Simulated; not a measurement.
A plane-wave DFT run (scalar-relativistic PAW potentials unless the input names others): input and command.

```yaml
crystal:
  lattice:
    - [4.1181592738, 0.0, 0.0]
    - [0.0, 4.119073859, 0.0]
    - [0.0, 0.0, 27.7864391963]
  atoms:
    - { symbol: SNx, position: [0.5, 0.25, 0.3059046155] }
    - { symbol: S, position: [0.0, 0.75, 0.3158574555] }
    - { symbol: S, position: [0.5, 0.25, 0.3994776816] }
    - { symbol: Sn, position: [0.0, 0.75, 0.4094305216] }
    - { symbol: Sn, position: [0.0, 0.25, 0.5199782766] }
    - { symbol: S, position: [0.5, 0.75, 0.5291630653] }
    - { symbol: S, position: [0.0, 0.25, 0.6175826013] }
    - { symbol: Sn, position: [0.5, 0.75, 0.6231621415] }
    - { symbol: C, position: [0.5, 0.25, 0.6463756667], spin: 2.0 }
basis:
  ecutwfc: 420
kpoints:
  mp_grid: { grid: [7, 7, 1] }
hamiltonian:
  xc: pbe
scf:
  occupations: { method: gaussian, width: 0.05 }
  max_iter: 60
output:
  forces: true
  eigenvalues: true
magnetization:
  spin_polarized: true
efield:
  axis: 3
  dipole_correction: true
  ramp_width: 0.04
```

```bash
dft run input.yaml --threads 2 --pin off --max-ram 5120MiB --backend cpu --events-out ev --progress --plain --runs-dir out
```

**Question.** Will this input run?

**Answer.** The program refuses it, because of an unknown element (crystal.atoms[0].symbol: "Sn" → "SNx"). With the sound run's settings it is accepted.

Abridged log:
```
Error: YAML parse error: error: line 7 column 17: `SNx` is not an element symbol (H … Og, case-exact)
 --> <input>:7:17
  |
5 |     - [0.0, 0.0, 27.7864391963]
6 |   atoms:
7 |     - { symbol: SNx, position: [0.5, 0.25, 0.3059046155] }
  |                 ^ `SNx` is not an element symbol (H … Og, case-exact)
8 |     - { symbol: S, position: [0.0, 0.75, 0.3158574555] }
9 |     - { symbol: S, position: [0.5, 0.25, 0.3994776816] }
  |
```